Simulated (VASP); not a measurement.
Write the native input for VASP 6.6.1 that does the following.

| Item | Value |
| --- | --- |
| Task | band structure |
| Functional | LDA |
| Potentials or basis | VASP PAW LDA potentials, release 64 (Hf_pv, S) |
| Cutoff | 520 eV |
| k mesh | 6 × 6 × 4 |
| Occupations | gaussian, width 0.02 eV |
| Spin | spin-orbit coupling, no magnetisation |
| Ladder | gaps |
| Further INCAR settings | ALGO = Normal; EDIFF = 1e-06; NBANDS = 35 |

The structure of HfS2 lies in POSCAR:

```
HfS2
1.0
    3.6396641800      0.0000000000      0.0000000000
   -1.8198320900      3.1520416411      0.0000000000
    0.0000000000      0.0000000000      6.0555624700
Hf S
1 2
Direct
    0.0000000000      0.0000000000      0.0000000000
    0.3333333333      0.6666666667      0.2360479500
    0.6666666667      0.3333333333      0.7639520500
```

The cell is a database's computed one.

These files were run (other wordings do the same):

INCAR

```
  PREC = Accurate
  ENCUT = 520
  EDIFF = 1E-6
  ISMEAR = 0
  SIGMA = 0.02
  LREAL = F
  LASPH = T
  NELM = 80
  ALGO = Normal
  ISIF = 2
  LWAVE = F
  LCHARG = F
  LNONCOLLINEAR = T
  MAGMOM = 0 0 0 0 0 0 0 0 0
  LORBIT = 11
  LSORBIT = T
  GGA_COMPAT = F
  LMAXMIX = 4
  GGA = CA
  NBANDS = 35
  KPAR = 2
```

KPOINTS

```
Automatic mesh
0
Gamma
  6 6 4
```

KPOINTS_OPT

```
path GMKGALHA,LM,KH
15
line-mode
reciprocal
 0.0000000000  0.0000000000  0.0000000000  G
 0.5000000000  0.0000000000  0.0000000000  M

 0.5000000000  0.0000000000  0.0000000000  M
 0.3333333333  0.3333333333  0.0000000000  K

 0.3333333333  0.3333333333  0.0000000000  K
 0.0000000000  0.0000000000  0.0000000000  G

 0.0000000000  0.0000000000  0.0000000000  G
 0.0000000000  0.0000000000  0.5000000000  A

 0.0000000000  0.0000000000  0.5000000000  A
 0.5000000000  0.0000000000  0.5000000000  L

 0.5000000000  0.0000000000  0.5000000000  L
 0.3333333333  0.3333333333  0.5000000000  H

 0.3333333333  0.3333333333  0.5000000000  H
 0.0000000000  0.0000000000  0.5000000000  A

 0.5000000000  0.0000000000  0.5000000000  L
 0.5000000000  0.0000000000  0.0000000000  M

 0.3333333333  0.3333333333  0.0000000000  K
 0.3333333333  0.3333333333  0.5000000000  H
```

Potentials or basis: VASP PAW LDA potentials, release 64 (Hf_pv, S).

Command:

```console
$ cat potpaw_LDA.64/Hf_pv/POTCAR potpaw_LDA.64/S/POTCAR > POTCAR
$ mpirun -np 2 vasp_ncl > vasp.out
```

Results of the run:

| Item | Value |
| --- | --- |
| Pressure | -4.2 GPa |
| Largest force | 0.256 eV/Å |
| Valence electrons inside the program's atomic spheres | Hf 8.38; S 3.75 |

It took 2.3 min on 2 MPI ranks on AMD EPYC 9R45 96-Core Processor (Zen 5), with other jobs on the host, peak memory 0.35 GiB a rank.
